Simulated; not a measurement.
The system is Ga2AsP.

```xyz
4
Lattice="1.9651 1.1346 6.4173 -1.9651 1.1346 6.4173 0.0000 -2.2691 6.4173" Properties=species:S:1:pos:R:3 pbc="T T T"
As    0.0000    0.0000   16.8466
Ga    0.0000    0.0000    9.5779
Ga    0.0000    0.0000    0.0471
P     0.0000    0.0000    7.2190
```

The cell comes from a database or a generator and needn't be the stable form of this composition.

Program: an electronic-structure code. Alike in all runs: task band structure; potentials or basis built-in PAW; no spin polarisation; cell as given; smearing fermi-dirac 0.05 eV.

Problem. Order these runs on this cell by their band gap on the k mesh, lowest first.
A. level r2SCAN; k mesh 8 × 8 × 8; cutoff (eV) 500; points for each segment of the path 14
B. level HSE06; k mesh 6 × 6 × 6; cutoff (eV) 420; points for each segment of the path 4
C. level PBE0; k mesh 6 × 6 × 6; cutoff (eV) 420; points for each segment of the path 4
D. level LDA; k mesh 8 × 8 × 8; cutoff (eV) 420; points for each segment of the path 14

Solution. D (0.80 eV), A (1.46 eV), B (1.86 eV), C (2.48 eV).

A k mesh can miss the band edges.

Not every run made on this cell is shown here.

Timing: 4 timed runs behind this (inputs of 4 atoms) needed 27 s to 3.7 min of wall time each, on 1 to 2 threads of various AMD EPYC and Intel Xeon processors, plus one NVIDIA H100 GPU for 2 of the runs. The hosts were shared, so the times are rough. The program was a development build.
